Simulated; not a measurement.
InSb: what symmetry allows forces and stress to be

```
CELL_PARAMETERS angstrom
3.72385 -0.12638 0.00000
-0.12638 3.74022 0.00000
0.00000 0.00000 3.96049
ATOMIC_POSITIONS crystal
In 0.00000 0.00000 0.03939
Sb 0.50000 0.50000 0.46061
```

Theory: DFT PBE, scalar-relativistic, plane waves, PAW.

Cutoff 420 eV; k points 10×10×10 on the computed 2-atom cell (Γ-centred); Gaussian smearing, width 0.10 eV; no spin polarisation.

This distorted cell has space group P2, with 2 operations.

Without a calculation: in which directions can each atom feel a force?

A force must be left unchanged by every operation that keeps its atom in place, so it lies in the space that those operations leave fixed. Atoms that the group maps onto each other feel forces of one size.
| atom | site symmetry | operations at the site | equivalent to atom | allowed force (Cartesian) |
| --- | --- | --- | --- | --- |
| In1 | 2 | 2 | 1 | along (0.00, 0.00, 1.00) |
| Sb2 | 2 | 2 | 2 | along (0.00, 0.00, 1.00) |

That leaves 2 independent force components of 6, tied by 1 condition that the forces sum to zero, so 1 remains. A relaxation in this cell that keeps the symmetry moves the atoms in these directions alone.

And the stress tensor?

It must be invariant under the point group, which leaves 4 independent components: yz, xz vanish.

Do the computed values obey this?

Yes. Forces (eV/Å):
```
In1  0.000  0.000 -0.487
Sb2  0.000  0.000  0.487
```

Stress (GPa, compression positive, xx yy zz yz xz xy): 1.57 1.66 0.72 0.00 0.00 1.67. The program imposes the same operations on density, forces and stress, so this confirms the analysis and is no independent test of the calculation.

This CsCl-type form isn't the usual stable structure of the compound.

Time and hardware: the PBE single point behind this (2 atoms in its input) took 70 s on one thread (processor not recorded). Launch command: `dft run input.yaml --threads 1 --pin off --max-ram 1331MiB --backend cpu --events-out ev --progress --plain --runs-dir out`. The program was a development build.
